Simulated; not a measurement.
Cell and atoms are relaxed with the symmetry kept. Start:

```
CELL_PARAMETERS angstrom
4.14400 0.00000 0.00000
0.00000 4.14400 0.00000
0.00000 0.00000 4.14400
ATOMIC_POSITIONS crystal
In 0.00000 0.00000 0.00000
Ag 0.00000 0.50000 0.50000
Ag 0.50000 0.00000 0.50000
Ag 0.50000 0.50000 0.00000
```

The calculation used an electronic-structure code, DFT PBE, scalar-relativistic, plane waves, PAW.

Settings: cutoff 420 eV, Γ-centred mesh 10×10×10 on the computed 4-atom cell, Gaussian smearing of 0.10 eV; no spin polarisation.

Question: What does it relax to?

Answer: The volume rises by 1.20 Å³/atom to 18.99 Å³/atom, and the energy falls by 21.3 meV/atom. Final structure:
```
CELL_PARAMETERS angstrom
4.23492 0.00000 0.00000
0.00000 4.23492 0.00000
0.00000 0.00000 4.23492
ATOMIC_POSITIONS crystal
In 0.00000 0.00000 0.00000
Ag 0.00000 0.50000 0.50000
Ag 0.50000 0.00000 0.50000
Ag 0.50000 0.50000 0.00000
```

Course of the relaxation (steps run on the plane waves of an earlier cell, and the basis is chosen afresh near the end, so energy and pressure can step there; trial steps that raised the energy were taken back; energies are free energies):

```csv
step,E − E_final (meV/atom),P (GPa),V (Å³/atom)
1,21.3,6.16,17.79
2,21.3,-4.48,20.35
3,1.0,-0.77,19.19
4,0.4,-0.05,19.00
5,0.0,-0.07,19.00
6,0.0,0.00,18.99
7,0.0,0.00,18.99
```

Cost: a run of the PBE cell relaxation behind this (4 atoms in its input) took 51 s on one thread (processor not recorded). The program was a development build.
